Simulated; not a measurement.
## An elastic constant from a strain scan in Al₃Ni₂

Computed with DFT PBE, scalar-relativistic, plane waves, PAW. Settings: plane waves to 420 eV, k-mesh 15×15×10 (Γ-centred), Gaussian smearing 0.15 eV. No spin polarisation. A magnetic state may lie lower. Energies are free energies at this smearing, counted from the undisturbed cell; pressure is positive in compression.

The starting cell (relaxed at this level):

```xyz
5
Lattice="4.0427 0.0000 0.0000 -2.0214 3.5011 0.0000 0.0000 0.0000 4.9054" Properties=species:S:1:pos:R:3 pbc="T T T"
Al    0.0000    0.0000    0.0000
Al    0.0000    2.3341    3.1768
Al    2.0214    1.1670    1.7286
Ni    0.0000    2.3341    0.7191
Ni    2.0214    1.1670    4.1863
```

The cell is strained by ε times the Voigt pattern (0, 1, 0, 0, 0, 0) (xx, yy, zz, yz, xz, xy; engineering shear) with fractional coordinates fixed. The cell holds 5 atoms in V0 = 69.43 Å³. The stress column is τ = (1/V0) dE/dε, got from the stress tensor σ (compression positive) at each point as −det(1 + εP) σ : P(1 + εP)⁻¹, with P the pattern as a tensor.

| ε | ΔE (meV/atom) | τ (GPa) |
| --- | --- | --- |
| -0.0400 | 19.269 | -11.709 |
| -0.0200 | 4.577 | -5.406 |
| 0.0000 | 0.000 | -0.020 |
| 0.0100 | 1.033 | 2.367 |
| 0.0300 | 8.910 | 6.606 |
| 0.0400 | ? | ? |

Question: Which combination of elastic constants does this scan measure, and how large is it?

Answer: For small ε, τ = τ0 + Kε with K = pᵀCp, which for this pattern is C22 in the Cartesian frame shown. The parabola through τ at ε = -0.0200, 0 and 0.0100 has slope K = 249 GPa at zero. The energies per cell, E = NΔE, of the same two points give K = 2[E(ε₊)/ε₊ − E(ε₋)/ε₋]/[(ε₊ − ε₋)V0] = 255 GPa, in agreement. These are clamped-ion values.

Question: Predict the withheld row at ε = 0.0400 from the harmonic law, and compare.

Answer: ΔE = V0(τ0 ε + Kε²/2)/N = 17.188 meV/atom and τ = 9.94 GPa. The calculation gives 15.459 meV/atom and 8.48 GPa: the energy lies 10 % below the harmonic value, as bonds soften when stretched.

Forces appear on the atoms along this scan, and letting them relax would lower the energy and soften the response. In a metal these slopes depend on the k mesh and the smearing.

Timing: 6 of the runs behind this (PBE single point; inputs of 5 atoms) took 24 to 68 s of wall time each (median 60 s), on one thread (processor not recorded). The program was a development build.
